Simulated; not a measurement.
Debugging a formation energy from the elements of CsClO3 and its elements (unnamed code through its Python package).

At the Python prompt:
```pycon
>>> from collections import Counter
>>> import warnings
>>> import dft as az
>>> import numpy as np
>>> FUNCTIONAL = "LDA"
>>> CUTOFF_EV = 470
>>> KSPACING = 0.33
>>> OCCUPATIONS = "cold"
>>> WIDTH_EV = 0.02
>>> PHASES = {
...     "CsClO3": (
...         [[3.212, 1.854449, 2.751333], [-3.212, 1.854449, 2.751333], [0.0, -3.708898, 2.751333]],
...         [
...             ("Cs", [0.0, 0.0, 0.0]),
...             ("Cl", [0.4652, 0.4652, 0.4652]),
...             ("O", [0.5216, 0.1505, 0.5216]),
...             ("O", [0.5216, 0.5216, 0.1505]),
...             ("O", [0.1505, 0.5216, 0.5216]),
...         ],
...     ),
...     "Cs": (
...         [[-3.0335, 3.0335, 3.0335], [3.0335, -3.0335, 3.0335], [3.0335, 3.0335, -3.0335]],
...         [
...             ("Cs", [0.0, 0.0, 0.0]),
...         ],
...     ),
...     "Cl": (
...         [[3.145, -2.25, 0.0], [3.145, 2.25, 0.0], [0.0, 0.0, 8.21]],
...         [
...             ("Cl", [0.87, 0.13, 0.1]),
...             ("Cl", [0.63, 0.37, 0.6]),
...             ("Cl", [0.13, 0.87, 0.9]),
...             ("Cl", [0.37, 0.63, 0.4]),
...         ],
...     ),
...     "O2": (
...         [[9.0, 0.0, 0.0], [0.0, 9.5, 0.0], [0.0, 0.0, 10.0]],
...         [
...             ("O", [0.5, 0.5, 0.4385]),
...             ("O", [0.5, 0.5, 0.5615]),
...         ],
...     ),
... }
>>> def build(vectors, sites):
...     crystal = az.Crystal(lattice=az.Lattice.of(vectors))
...     for symbol, position in sites:
...         crystal = crystal.atom(symbol, position)
...     return crystal
...
>>> POLARISED = {"O2"}
>>> GASES = {"O2"}
>>> def compute(name, crystal):
...     calc = (
...         crystal.calculation()
...         .functional(FUNCTIONAL)
...         .basis(CUTOFF_EV)
...         .kpoints(spacing=KSPACING)
...         .occupations(OCCUPATIONS, width=WIDTH_EV)
...         .stress()
...     )
...     if name in POLARISED:
...         calc = calc.spin("collinear")
...     if name in GASES:
...         return calc.kpoints(1, 1, 1).relax(force_tolerance=0.02, max_steps=30).run()
...     calc = calc.relax(force_tolerance=0.02, max_steps=30, cell=True)
...     return calc.run()
...
>>> def counts(outcome):
...     return Counter(site.symbol for site in outcome.lattice.sites)
...
>>> def formation_energy(outcome, mu):
...     n = counts(outcome)
...     return (outcome.report["energy_sigma0_ev"] - sum(k * mu[element] for element, k in n.items())) / sum(n.values())
...
>>> def volume_per_atom(outcome):
...     return abs(np.linalg.det(outcome.lattice.cell_ang)) / len(outcome.lattice.sites)
...
>>> warnings.simplefilter("ignore", az.DeckWarning)
>>> phases = {name: build(*cell) for name, cell in PHASES.items()}
>>> phases["O2"] = phases["O2"].moments(O=1.0)
>>> done = {}
>>> for name, crystal in phases.items():
...     done[name] = compute(name, crystal)
...     print(f"{name}: {done[name].report['energy_sigma0_ev']:.4f} eV, {len(done[name].lattice.sites)} atoms")
...
CsClO3: -8211.1767 eV, 5 atoms
Cs: -5504.8684 eV, 1 atoms
Cl: -4176.2392 eV, 4 atoms
O2: -1104.7228 eV, 2 atoms
>>> references = {"Cs": "Cs", "Cl": "Cl", "O": "O2"}
>>> mu = {element: done[name].report["energy_sigma0_ev"] for element, name in references.items()}
>>> target = done["CsClO3"]
>>> heat = formation_energy(target, mu)
>>> n = counts(target)
>>> print("cell content:", dict(n), " volume", round(volume_per_atom(target), 3), "A^3/atom")
cell content: {<Element.CS: 'Cs'>: 1, <Element.CL: 'Cl'>: 1, <Element.O: 'O'>: 3}  volume 17.43 A^3/atom
>>> print("formation energy", round(heat, 4), "eV/atom,", round(heat * sum(n.values()), 4), "eV per cell")
formation energy 956.8199 eV/atom, 4784.0993 eV per cell
>>> print("bound against the elements" if heat < 0 else "unbound against the elements")
unbound against the elements
```

The session ran to its end, but the result can't be trusted. Why?

The fault: the references' energies are taken per cell, not per atom. Mended:

```diff
--- before
+++ after
@@
 references = {"Cs": "Cs", "Cl": "Cl", "O": "O2"}
-mu = {element: done[name].report["energy_sigma0_ev"] for element, name in references.items()}
+mu = {element: done[name].report["energy_sigma0_ev"] / len(done[name].lattice.sites) for element, name in references.items()}
```

Interactive session:
```pycon
[earlier lines as before]
>>> mu = {element: done[name].report["energy_sigma0_ev"] / len(done[name].lattice.sites) for element, name in references.items()}
>>> target = done["CsClO3"]
>>> heat = formation_energy(target, mu)
>>> n = counts(target)
>>> print("cell content:", dict(n), " volume", round(volume_per_atom(target), 3), "A^3/atom")
cell content: {<Element.CS: 'Cs'>: 1, <Element.CL: 'Cl'>: 1, <Element.O: 'O'>: 3}  volume 17.43 A^3/atom
>>> print("formation energy", round(heat, 4), "eV/atom,", round(heat * sum(n.values()), 4), "eV per cell")
formation energy -1.0329 eV/atom, -5.1643 eV per cell
>>> print("bound against the elements" if heat < 0 else "unbound against the elements")
bound against the elements
```

Notes:
- Total energies depend on the potentials; only differences at equal settings carry meaning.
- The magnetic order follows from the starting moments and needn't be the lowest.
- For the metals among these phases the mesh is modest: differences between phases can be off by up to 40 meV an atom.
- The program warned that this SCF threshold is loose for forces or stresses.
- The cells come from databases of deposited and of computed structures, and not all need be stable phases.
- The compound is the structure given, not necessarily its lowest; energies are at zero temperature, with no correction for gases. Magnetic phases start from parallel moments and may not end in their lowest magnetic state. A semilocal functional's error on such energies is often 0.05 to 0.1 eV an atom, and 0.1 to 0.3 eV against gases such as O2 or F2.
- The script silences the warnings on its input, which a real study should read.
- The whole script took 70 s on 1 thread of Arm Neoverse V2 (shared host), peak memory 0.72 GiB.
